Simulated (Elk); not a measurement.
Rh: equation of state with PBE

**What was measured.**

From “Thermal equation of state of rhodium characterized by XRD in a resistively heated diamond anvil cell”, 2024, pmc:11535440, for a bulk crystal of Rh: bulk modulus 264 ± 1 GPa.

Rh:

```
CELL_PARAMETERS angstrom
0.00000 1.89785 1.89785
1.89785 0.00000 1.89785
1.89785 1.89785 0.00000
ATOMIC_POSITIONS crystal
Rh 0.00000 0.00000 0.00000
```

| Quantity | Value |
| --- | --- |
| Program | Elk 11.2.3 (patched build) |
| Task | equation of state |
| Functional | PBE |
| Potentials or basis | APW+lo converged |
| rgkmax | 10 |
| k mesh | 12 × 12 × 12 |
| Occupations | fermi-dirac, width 0.05 eV |
| Spin | no spin polarisation |

| Quantity | Value |
| --- | --- |
| Equilibrium volume | 14.03 Å³/atom |
| Bulk modulus | 259 GPa |
| Pressure derivative of the bulk modulus | 5.1 |

Energy against volume, from the lowest point:
```csv
volume (Å³/atom),energy (meV/atom)
12.851,95.93
13.125,54.11
13.398,25.15
13.671,7.52
13.945,0.00
14.218,1.42
14.492,10.81
```

All runs of the series together: 86 s on 4 threads of Arm Neoverse V1, with other jobs on the host.

Measured bulk modulus of Rh: 264 GPa (quoted in “Thermal equation of state of rhodium characterized by XRD in a resistively heated diamond anvil cell”, 2024, pmc:11535440). This calculation gives 259 GPa (-2.0 %). The fit is for a static lattice scaled at fixed shape and fixed fractional positions.

PBE usually gives volumes a little too large and moduli too small.
